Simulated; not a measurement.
**Ti$_{2}$O: how the free axis answers a strain**

Ti$_{2}$O, P-3m1, a = 2.979 Å, c = 4.805 Å. The structure is a COD entry; whether it is the stable form wasn't checked. The program: PBE, PAW, 420 eV, Γ-centred 18×18×10 mesh on 3 atoms, Gaussian smearing 0.10 eV; no spin polarisation. Series: uniaxial strain along c, with a, b and atoms relaxed; x is the strain in per cent. y is the change of a in per cent of 2.979 Å.

| x (%) | y (%) |
| --- | --- |
| -3.0 | 0.87 |
| -2.0 | 0.57 |
| -1.0 | 0.27 |
| 0.0 | 0.00 |
| 1.0 | ? |
| 2.0 | -0.53 |

Problem. Fit y = c1 x + c2 x² to the other rows, say what c1 measures, and predict the missing y.

Solution. Least squares on the rows shown. y = −0.2743 x + 0.005079 x². So −c1 = 0.274 is Poisson's ratio for this pair of axes. At x = 1.0 the fit asked for gives -0.27 %. The run gave -0.28 %, so the fit is 0.01 % too high, a small miss on the scale of the series.

Spin polarisation was left out, and a magnetic state may lie lower.

Wall-clock times with 3 atoms in the input, where recorded: PBE single point, 11 s; PBE cell relaxation (5 runs), 2.3 to 2.9 min each. They ran on one thread (processor not recorded). This isn't a like-for-like benchmark. The program was a development build.
